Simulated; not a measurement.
**YAs: frozen-core PAW against all-electron methods**

```yaml
crystal:
  lattice:
    - [0.00000, 2.89300, 2.89300]
    - [2.89300, 0.00000, 2.89300]
    - [2.89300, 2.89300, 0.00000]
  atoms:
    - { symbol: Y, position: [0.00000, 0.00000, 0.00000] }
    - { symbol: As, position: [0.50499, 0.50499, 0.50499] }
```

Atoms are numbered in the order listed.

The cell is COD entry 9008767, as deposited and not checked against the literature; nothing was relaxed. The listed cell was then made from it by scaling, straining or moving an atom.

Levels of theory: DFT, PBE, PAW with the program's default frozen-core files, scalar-relativistic; DFT, PBE, all-electron LAPW, scalar-relativistic.

For PAW: a Γ-centred 10×10×10 k mesh, Fermi–Dirac smearing of 0.05 eV, cutoff 420 eV, no spin polarisation. LAPW targets a basis error of 1 meV/atom. The runs share mesh, smearing and spin set-up. Plane-wave (PAW) pressures include the program's estimate of the Pulay term.

Stress and pressure are positive in compression.

The change that made this cell: atom 2 (As) moved by (0.0289, 0.0289, 0.0289) Å.

PAW results:

| quantity | PAW |
| --- | --- |
| pressure (GPa) | 1.70 |
| force on Y1, x (eV/Å) | 0.146 |
| force on As2, x (eV/Å) | -0.146 |

(1) What does full-potential LAPW give for the same quantities?

Answers

(1) 
```
              quantity    LAPW
        pressure (GPa)    1.70
 force on Y1, x (eV/Å)   0.146
force on As2, x (eV/Å)  -0.146
```

Of two timed runs behind this (inputs of 2 atoms), the shorter took 6.7 s of wall time and the longer 26 s, on one thread (processor not recorded). The program was a development build.
